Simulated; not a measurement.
# Sc, hcp: geometry optimisation

Computed with DFT, RPBE, plane waves (420 eV) with PAW, scalar-relativistic. The PAW files were generated under PBE, with cores re-solved for the functional.

k-point mesh 11×11×6, Fermi-Dirac smearing 0.1 eV, no spin polarisation. Cell and atoms relax.

Starting structure:

```
CELL_PARAMETERS angstrom
3.30900 0.00000 0.00000
-1.65450 2.86568 0.00000
0.00000 0.00000 5.27330
ATOMIC_POSITIONS crystal
Sc 0.33333 0.66667 0.25000
Sc 0.66667 0.33333 0.75000
```

Task: What cell does the relaxation end in?

Result: P6_3/mmc with a = 3.357 Å, c = 5.265 Å (c/a = 1.568); 25.69 Å³ per atom against 25.00 at the start (2.8 %).

Task: How much energy does the relaxation gain?

Result: 4.2 meV per atom.

Path of the relaxation (the plane waves are chosen anew near the end, which can shift the energy a little):

```json
{"step": "0", "E − E(final) (meV/atom)": "4.19", "V (Å³/atom)": "25.002", "P (GPa)": "1.48", "max force (eV/Å)": "0.000"}
{"step": "1", "E − E(final) (meV/atom)": "0.36", "V (Å³/atom)": "25.872", "P (GPa)": "-0.34", "max force (eV/Å)": "0.000"}
{"step": "2", "E − E(final) (meV/atom)": "0.14", "V (Å³/atom)": "25.714", "P (GPa)": "-0.03", "max force (eV/Å)": "0.000"}
{"step": "3", "E − E(final) (meV/atom)": "0.13", "V (Å³/atom)": "25.695", "P (GPa)": "0.00", "max force (eV/Å)": "0.000"}
{"step": "4", "E − E(final) (meV/atom)": "0.00", "V (Å³/atom)": "25.695", "P (GPa)": "0.00", "max force (eV/Å)": "0.000"}
```

Timing: a run of the RPBE relaxation behind this (2 atoms in its input) needed 3.9 s of wall time on 4 threads (processor not recorded). The program was a development build.
